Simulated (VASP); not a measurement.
YN: single point with PBE

The system is YN.

```xyz
2
Lattice="0.0000 2.6480 2.6480 2.6480 0.0000 2.6480 2.6480 2.6480 0.0000" Properties=species:S:1:pos:R:3 pbc="T T T"
Y     0.0000    0.0000    0.0000
N     3.9720    3.9720    3.9720
```

The cell comes from a database or a generator and needn't be the stable form of this composition.

```yaml
Program: VASP 6.6.1
Task: single point
Functional: PBE
Potentials_or_basis: VASP PAW PBE potentials, release 64 (Y_sv, N)
Cutoff: 520 eV
k_mesh: 6 × 6 × 6
Occupations: gaussian, width 0.01 eV
Spin: no spin polarisation
Dipole_correction: no
Further_INCAR_settings: ALGO = Fast; EDIFF = 1e-06; NBANDS = 15
```

| Item | Value |
| --- | --- |
| Pressure | -1.2 GPa |
| Band gap on the k mesh | 2.03 eV, indirect (least direct gap 2.23 eV) |

Levels at points of the mesh, in eV from the valence-band top:
| k point | band 5 | band 6 | band 7 | band 8 | band 9 | band 10 | band 11 | band 12 |
| --- | --- | --- | --- | --- | --- | --- | --- | --- |
| (0.00, 0.00, 0.00) | -11.82 | -1.50 | -1.50 | -1.50 | 2.03 | 5.41 | 5.41 | 8.48 |
| (0.50, 0.00, 0.00) | -11.08 | -1.52 | -1.02 | -1.02 | 4.30 | 5.70 | 5.70 | 6.65 |
| (0.50, 0.50, 0.00) | -10.83 | -2.54 | -0.02 | -0.02 | 2.30 | 5.12 | 6.92 | 7.37 |

It took 16 s on 1 thread of Intel(R) Xeon(R) 6975P-C (Granite Rapids), on a shared host, peak memory 0.16 GiB.

A k mesh can miss the band edges. A hybrid or GW would open this gap; PBE tends to underestimate it.
